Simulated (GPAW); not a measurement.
The system is ZnS (Wurtzite-2H).

```xyz
4
Lattice="3.8110 0.0000 0.0000 -1.9055 3.3004 0.0000 0.0000 0.0000 6.2340" Properties=species:S:1:pos:R:3 pbc="T T T"
Zn    1.9055    1.1001    3.1170
Zn    0.0000    2.2003    0.0000
S     1.9055    1.1001    5.5171
S     0.0000    2.2003    2.4001
```

* Program: GPAW 26.7.0
* Task: relaxation of cell and atoms
* Functional: rSCAN
* Dispersion: D3(BJ)
* Potentials or basis: GPAW PAW data sets (gpaw-data 1.2.1)
* Cutoff: 600 eV
* Basis: pw
* k mesh: 6 × 6 × 3
* Occupations: fermi-dirac, width 0.05 eV
* Spin: no spin polarisation

At the start: pressure -1.8 GPa; volume 19.60 Å³/atom.

Q: How do energy, volume and symmetry change on relaxing?

A: Over 25 steps the energy falls by 8.4 meV/atom and the volume is 19.12 Å³/atom (-2.5 %); space group P6_3mc (No. 186, to 0.05 Å).

The path:
| step | energy change (eV) | largest force (eV/Å) | pressure (GPa) | volume (Å³) |
| --- | --- | --- | --- | --- |
| 1 | 0.0000 | 0.3193 | -1.85 | 78.41 |
| 2 | -0.0057 | 0.2915 | -1.75 | 78.28 |
| 3 | -0.0151 | 0.2330 | -1.55 | 78.02 |
| 4 | -0.0249 | 0.1437 | -1.23 | 77.65 |
| 5 | -0.0308 | 0.0252 | -0.79 | 77.19 |
| 6 | -0.0307 | 0.1019 | -0.20 | 76.64 |
| 7 | -0.0308 | 0.0973 | -0.20 | 76.64 |
| 8 | -0.0312 | 0.0886 | -0.19 | 76.63 |
| 9 | -0.0316 | 0.0761 | -0.19 | 76.62 |
| 10 | -0.0321 | 0.0603 | -0.17 | 76.61 |
| 11 | -0.0325 | 0.0421 | -0.16 | 76.59 |
| 12 | -0.0328 | 0.0222 | -0.14 | 76.57 |
| 13 | -0.0331 | 0.0021 | -0.11 | 76.55 |
| 14 | -0.0332 | 0.0198 | -0.08 | 76.52 |
| 15 | -0.0332 | 0.0391 | -0.04 | 76.48 |
| 16 | -0.0332 | 0.0385 | -0.04 | 76.48 |
| 17 | -0.0332 | 0.0376 | -0.04 | 76.48 |
| 18 | -0.0332 | 0.0365 | -0.04 | 76.48 |
| 19 | -0.0333 | 0.0348 | -0.04 | 76.48 |
| 20 | -0.0333 | 0.0328 | -0.04 | 76.48 |
| 21 | -0.0333 | 0.0307 | -0.04 | 76.48 |
| 22 | -0.0333 | 0.0280 | -0.03 | 76.48 |
| 23 | -0.0334 | 0.0249 | -0.03 | 76.48 |
| 24 | -0.0334 | 0.0211 | -0.03 | 76.47 |
| 25 | -0.0334 | 0.0167 | -0.03 | 76.47 |

Final structure:
```
CELL_PARAMETERS angstrom
3.77885 0.00000 0.00000
-1.88943 3.27258 0.00000
0.00000 0.00000 6.18352
ATOMIC_POSITIONS crystal
Zn 0.66667 0.33333 0.50498
Zn 0.33333 0.66667 0.00498
S 0.66667 0.33333 0.88001
S 0.33333 0.66667 0.38001
```

Caveat: the real-space grid changes only in steps as the cell moves; the PAW data sets were made with another functional, which shifts forces and pressure a little.

Timing: the rSCAN+D3(BJ) cell relaxation behind this (4 atoms in its input) took 20 min of wall time on one thread of AMD EPYC 9R45 (Zen 5). The host was shared with other jobs.
